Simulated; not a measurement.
c-C4F8 on a (001) slab of WS₂ (R3m (No. 160)), 3 planes, outer planes S (top) and S (bottom), 1 a cell of 77.7 Å², relaxed and still whole (its atoms last):

```xyz
39
Lattice="9.4716 0.0000 0.0000 -4.7358 8.2027 0.0000 0.0000 0.0000 23.4482" Properties=species:S:1:pos:R:3 pbc="T T T"
S     3.1572    1.8228    8.0000
S     1.5786    4.5570    8.0000
S     0.0000    7.2912    8.0000
S     6.3144    1.8228    8.0000
S     4.7358    4.5570    8.0000
S     3.1572    7.2912    8.0000
S     0.0000    1.8228    8.0000
S    -1.5786    4.5570    8.0000
S    -3.1572    7.2912    8.0000
W     1.5776    0.9108    9.5769
W     0.0000    3.6456    9.5774
W    -1.5783    6.3794    9.5768
W     4.7358    0.9110    9.5776
W     3.1570    3.6463    9.5771
W     1.5788    6.3802    9.5765
W     7.8924    0.9112    9.5771
W     6.3143    3.6455    9.5776
W     4.7354    6.3797    9.5765
S     3.1551    1.8228   11.1512
S     1.5789    4.5587   11.1533
S     0.0003    7.2901   11.1539
S     6.3139    1.8226   11.1555
S     4.7359    4.5578   11.1540
S     3.1573    7.2911   11.1547
S    -0.0015    1.8221   11.1536
S    -1.5784    4.5569   11.1550
S    -3.1572    7.2892   11.1522
F     1.3511    0.3907   16.3875
C     1.8724    0.9566   15.2833
F     1.3562    0.3763   14.1847
C     3.4565    1.0362   15.2931
F     4.0248    0.5117   16.3944
F     4.0363    0.5227   14.1918
C     3.3749    2.6204   15.3024
F     3.9154    3.2077   14.2188
F     3.8705    3.1818   16.4207
C     1.7911    2.5401   15.2757
F     1.1970    3.0636   16.3637
F     1.2374    3.0521   14.1607
```

The calculation used DFT PBE+D3(BJ), scalar-relativistic, plane waves, PAW. Cutoff 420 eV; k points 2×2×1 on the computed 39-atom cell (Γ-centred); Gaussian smearing, width 0.05 eV; no spin polarisation. The cell repeats along c with a dipole correction in the vacuum.

It binds with 0.30 eV a molecule against the clean slab and the free molecule (no zero-point or thermal terms); its shortest contact is F–S 3.30 Å. Take first-order desorption with no barrier to adsorption, no reaction on the face and an assumed prefactor of 10^13 s⁻¹.

Problem. How long does a molecule stay at 573 K?

Solution. τ = ν⁻¹·exp(E/k_BT) with k_BT = 0.0494 eV: E/k_BT = 6.1, so τ ≈ 4×10^-11 s. At about one hit a site a second (10⁻⁶ mbar) the coverage is near τ × 1 s⁻¹, so a layer needs more than atmospheric pressure.

Problem. Where does its peak lie in a desorption experiment heated at 2 K/s?

Solution. The peak obeys E/(k_B·T_p²) = (ν/β)·exp(−E/k_BT_p). Solving gives T_p ≈ 114 K (E/k_BT_p = 30.6). An error of 0.1 eV in E moves it by about 38 K, and larger molecules have larger prefactors, which lowers it.

Problem. Is this physisorption or chemisorption?

Solution. The tightest contact, F–S 3.30 Å, is 2.04 times the sum of covalent radii, and deformation and lateral interaction add up to 0.00 eV; under 0.01 e cross the plane between them. This is physisorption.

The reference crystal is a form of WS2, which isn't its usual structure.

Wall-clock times, where recorded: PBE+D3(BJ) single point (3 runs, 12 to 39 atoms), 3.4 to 18 s each on 8 threads; PBE+D3(BJ) cell relaxation (3 atoms), 29 s on one thread; PBE+D3(BJ) relaxation (4 runs, 12 to 39 atoms), 23 s to 9.5 min each on 4 to 8 threads. They ran on various AMD EPYC, Arm Neoverse and Intel Xeon processors. Launch command of the longest: `dft run input.yaml --threads 8 --pin off --max-ram 20480MiB --backend cpu --events-out ev --progress --plain --runs-dir out`. Each time covers all that its run computed. The hosts were shared, and the program was a development build.
